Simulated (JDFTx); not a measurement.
Crystal: CdSe.

```
Cd Se
1.0
     0.00000    2.87396    2.87396
     2.87396    0.00000    2.87396
     2.87396    2.87396    0.00000
Cd Se
1 1
Direct
  0.00000 0.00000 0.00000
  0.50000 0.50000 0.50000
```

Measurements of this composition are mostly on another form, of space group No. 186.

| Property | Result |
| --- | --- |
| Program | JDFTx 1.7.0 (patched build) |
| Task | single point |
| Functional | PBE |
| Potentials or basis | PseudoDojo-SR-PBE-0.5-standard |
| Cutoff | 1388 eV |
| Density cutoff | 11102 eV |
| k mesh | 8 × 8 × 8 |
| Occupations | fermi-dirac, width 0.05 eV |
| Spin | no spin polarisation |

On this cell: largest force zero by symmetry; band gap on the k mesh none (metal or under the smearing width).

The same run follows on a disturbed copy (atoms moved at random, drawn with an rms of 0.05 Å):

```
Cd Se
1.0
     0.00000    2.87396    2.87396
     2.87396    0.00000    2.87396
     2.87396    2.87396    0.00000
Cd Se
1 1
Direct
  0.98646 0.00218 0.01217
  0.49273 0.50827 0.48448
```

Task: What does the disturbed cell give?

Result: The energy (extrapolated to zero smearing) moves by +2.3 meV/atom; largest force 0.098 eV/Å; band gap on the k mesh none (metal or under the smearing width).

Forces in eV/Å, atoms in the order of the input:
```
Cd  -0.065 -0.064  0.036
Se   0.065  0.064 -0.035
```

Caveats: the empty levels aren't tightly converged (some runs).

Timing: of two timed runs behind this (PBE single point; inputs of 2 atoms), the shorter needed 1.9 min of wall time and the longer 16 min, on one thread of Intel Xeon 6975P-C (Granite Rapids). Launch command: `jdftx -c 1 -i CdSe.in -o CdSe.out`. The hosts were shared with other jobs.
